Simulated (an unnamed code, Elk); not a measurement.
# Where the states of CdTe lie

```yaml
crystal:
  lattice:
    - [0.00000, 3.20500, 3.20500]
    - [3.20500, 0.00000, 3.20500]
    - [3.20500, 3.20500, 0.00000]
  atoms:
    - { symbol: Cd, position: [0.00000, 0.00000, 0.00000] }
    - { symbol: Te, position: [0.75000, 0.75000, 0.75000] }
```

The conventional cell has a = 6.410 Å, b = 6.410 Å, c = 6.410 Å, α = 90.00°, β = 90.00°, γ = 90.00°. Cd (atom 1) is surrounded by 4 Te at 2.78 Å. Around Te (atom 2) lie 4 Cd at 2.78 Å.

The cell is COD entry 1010539, as deposited and not checked against the literature; nothing was relaxed. It differs from other determinations.

Spin–orbit coupling is left out, though it moves levels of the heavy atoms by tenths of an eV or more.

Level of theory: Elk 11.2.3 with local patches, DFT, PBE, all-electron APW+lo, Dirac cores, scalar-relativistic bands.

The runs use a Γ-centred 8×8×8 k mesh, Fermi–Dirac smearing of 0.0816 eV, R·Kmax = 8 on the mean sphere radius, lmax = 10, no spin polarisation; the unnamed code's LAPW agrees with Elk's plain run of this crystal within 0.15 eV in the gap (where the two part, Elk's levels and gaps are left out).

States per eV and cell, averaged over 0.4 eV, from -8.7 to 5.8 eV, with energies (bin centres) from the valence-band top; empty bins are left out. The partial columns, the largest 5 alone, are parts inside the muffin-tin spheres by angular momentum, or the part between the spheres (interstitial), summed over atoms of an element.

```
E (eV)  total   Cd d  interstitial  Te p  Cd s  Cd p
  -8.6   3.70   3.37          0.26  0.06  0.00  0.00
  -8.2  14.80  13.62          0.96  0.14  0.01  0.00
  -7.8   5.99   5.32          0.41  0.02  0.02  0.01
  -7.4   1.45   1.18          0.12  0.01  0.01  0.01
  -4.7   0.26   0.00          0.13  0.06  0.05  0.00
  -4.3   1.91   0.04          0.96  0.45  0.40  0.02
  -4.0   1.42   0.04          0.70  0.33  0.28  0.02
  -3.6   0.58   0.03          0.27  0.14  0.10  0.01
  -3.2   0.36   0.02          0.17  0.09  0.06  0.01
  -2.8   0.53   0.02          0.27  0.15  0.04  0.03
  -2.4   1.52   0.05          0.81  0.50  0.04  0.10
  -2.0   1.95   0.07          1.00  0.69  0.04  0.13
  -1.6   2.26   0.08          1.12  0.86  0.03  0.16
  -1.3   2.18   0.10          1.02  0.88  0.02  0.14
  -0.9   1.66   0.09          0.74  0.72  0.01  0.10
  -0.5   0.75   0.05          0.32  0.34  0.00  0.04
  -0.1   0.18   0.01          0.07  0.08  0.00  0.01
   1.4   0.01   0.00          0.01  0.00  0.00  0.00
   1.8   0.09   0.00          0.04  0.01  0.02  0.00
   2.2   0.40   0.00          0.19  0.05  0.09  0.01
   2.6   1.08   0.02          0.56  0.14  0.20  0.04
   3.0   1.97   0.04          1.10  0.24  0.33  0.08
   3.4   1.70   0.04          0.98  0.22  0.25  0.08
   3.8   0.86   0.02          0.53  0.10  0.09  0.06
   4.1   0.91   0.02          0.59  0.09  0.05  0.08
   4.5   1.73   0.04          1.14  0.19  0.07  0.16
   4.9   1.70   0.04          1.13  0.17  0.05  0.18
   5.3   1.29   0.02          0.86  0.09  0.01  0.20
   5.7   2.15   0.05          1.44  0.18  0.02  0.28
```

(1) Which of the resolved shells contributes most in the top eV of the valence band?

(2) Where is the centre of the filled Cd d states between -14 eV and the top of the filled states?

## Answers

(1) Te p, with 44 % of all states there; Cd d follows with 6 %.

(2) -8.03 eV from the valence-band top.

Wall-clock times with 2 atoms in the input: unnamed code, 28 s on one thread of Arm Neoverse V2. Time covers all that its run computed. The hosts were shared, so the times are rough. The unnamed code was a development build.
